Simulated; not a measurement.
## TlBr under changes of volume

One of the cells (31.522 Å³/atom); the others are scaled copies at fixed shape and fractional positions:

```
CELL_PARAMETERS angstrom
3.98000 0.00000 0.00000
0.00000 3.98000 0.00000
0.00000 0.00000 3.98000
ATOMIC_POSITIONS crystal
Tl 0.00000 0.00000 0.00000
Br 0.50000 0.50000 0.50000
```

| Quantity | Value |
| --- | --- |
| Program | unnamed code |
| Functional | HSE06 |
| Potentials or basis | built-in PAW |
| Cutoff | 420 eV (not typed: the program's choice for these potentials) |
| k mesh | 4 × 4 × 4 |
| Occupations | fermi-dirac, width 0.05 eV |
| Spin | no spin polarisation |

```tsv
volume (Å³/atom)	energy over the lowest point (meV/atom)	pressure (GPa)	gap on the mesh (eV)
29.631	26.74	2.9	2.34
30.262	16.88	2.2	2.41
30.892	9.48	1.6	2.48
31.522	4.39	1.0	2.55
32.153	1.29	0.5	2.61
32.783	0.00	0.1	2.67
33.414	?	?	?
```

Q: What does the run at 33.414 Å³/atom give?

A: Energy over the lowest point 0.30 meV/atom; pressure -0.3 GPa; gap on the mesh 2.72 eV.

Worked out: A Birch-Murnaghan fit of order 3 (a polynomial in V^(-2/3)) to the other rows has its minimum at 32.95 Å³/atom, just outside them, with B0 = V·E''(V) = 21 GPa and B' = 4.5. It gives 0.36 meV/atom at 33.414 Å³/atom, against the run's 0.30, and -dE/dV = -0.3 GPa, against -0.3. A straight line through the other rows of the gap, of slope 3.28 eV per unit of ln V (its deformation potential), extrapolates to 2.74 eV, against the run's 2.72.

Energies are extrapolated to zero smearing.

Caveats: spin-orbit coupling is left out, which as a rule narrows the gap of such compounds by several tenths of an eV; the PAW data sets come from PBE, with cores solved anew for the run's functional, which leaves a small shift of forces and pressure; the thresholds are loose for stress.

A mesh can miss the band edges.

Cost: 7 timed runs behind this (HSE06 single point; inputs of 2 atoms) needed 8 to 24 s of wall time each (median 14 s), on one NVIDIA H100 GPU, with 2 threads of AMD EPYC 7R13 (Zen 3). The hosts were shared with other jobs. The program was a development build.
